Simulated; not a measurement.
## Structures of RbBH4: which is lowest?

Plane-wave DFT with scalar-relativistic PAW potentials, cutoff 420 eV, Γ-centred meshes chosen by cell and gap, Gaussian smearing with energies taken to zero width. Every cell was relaxed (cell and atoms) in a run of its own, within the symmetry of its start. Functional: PBEsol.

Relaxed structures (starts from databases or built by putting these elements on another compound's sites):
A. F-43m, 6 atoms in the computed cell, a = 6.854 Å; sites (symmetry × multiplicity) Rb -43m × 4, B -43m × 4, H .3m × 16; start: database
B. C222, 6 atoms in the computed cell, a = 6.088 Å, b = 6.103 Å, c = 4.153 Å; sites (symmetry × multiplicity) Rb 222 × 2, B 222 × 2, H 1 × 8; start: database

**Question.** Rank them by energy. Could pressure change the order?

**Answer.**
```csv
structure,group,E − E(lowest) (meV/atom),V (Å³/atom),gap on mesh (eV)
A,F-43m,0.0,13.42,5.84
B,C222,49,12.86,5.17
```

A is lowest, 49 meV/atom under B. B is denser by 0.56 Å³/atom, so pressure favours it: ΔE/ΔV, with ΔE in eV and 1 eV/Å³ = 160.2 GPa, gives about 14 GPa for equal enthalpy if both cells were rigid, a rough figure since the two compress differently. Other structures may lie lower than all of these, and vibrations aren't counted.

Of two timed runs behind this (PBEsol cell relaxation; inputs of 6 atoms), the shorter took 3.5 s of wall time and the longer 15 s, on 1 to 4 threads of Arm Neoverse V1 or Intel Xeon 6975P-C (Granite Rapids). The hosts were shared, so the times are rough. The program was a development build.
